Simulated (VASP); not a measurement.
# HfS₂: options of its dispersion term

HfS₂, P-3m1 (no. 164), 3 atoms in the cell. PBE with D2; PAW potentials Hf_pv, S (PBE set). VASP 6.6.1.

Wanted: energy within 2 meV/atom; pressure within 0.1 GPa.

POSCAR:
```
HfS2
1.0
    3.6396641800      0.0000000000      0.0000000000
   -1.8198320900      3.1520416411      0.0000000000
    0.0000000000      0.0000000000      6.0555624700
Hf S
1 2
Direct
    0.0000000000      0.0000000000      0.0000000000
    0.3333333333      0.6666666667      0.2360479500
    0.6666666667      0.3333333333      0.7639520500
```

## Inputs of the D2 term

| Inputs of the D2 term | Energy less reference (meV/atom) | Pressure (GPa) | SCF iterations | Time (s) |
|---|---|---|---|---|
| default | 0.0 | -0.31 | 15 | 10 |
| VDW_RADIUS = 15 | 4.9 | -0.25 | 15 | 10 |
| VDW_RADIUS = 25 | 1.0 | -0.30 | 15 | 9.7 |
| VDW_RADIUS = 80 | -0.1 | -0.32 | 15 | 10 |
| VDW_S6 = 0.6 | 92.5 | 0.02 | 15 | 10 |
| VDW_D = 15.0 | -5.6 | -0.96 | 15 | 9.6 |
| VDW_D = 30.0 | -14.6 | 0.99 | 15 | 12 |

Chosen: default; no other choice that stays within half of the tolerance saves 30 % of the time.

## The input

INCAR:
```
SYSTEM = HfS2
PREC = Accurate ; ENCUT = 520
EDIFF = 1E-7 ; ISMEAR = 0
SIGMA = 0.02 ; LREAL = .False.
LASPH = .True. ; ALGO = Normal
NELM = 100 ; ISIF = 2
LWAVE = .False. ; LCHARG = .False.
IVDW = 1
```

KPOINTS:
```
k-points
0
Gamma
  6 6 3
```

Commands:
```
cat potpaw_PBE.64/Hf_pv/POTCAR potpaw_PBE.64/S/POTCAR > POTCAR
mpirun -np 1 vasp_std > vasp.out
```

Limits: the k mesh, the cutoff and the smearing weren't tested, and some of these options change the model, not its accuracy.

The chosen input took VASP 6.6.1 10 s on 1 core (Intel Xeon 6975P-C (Granite Rapids)), a shared host.
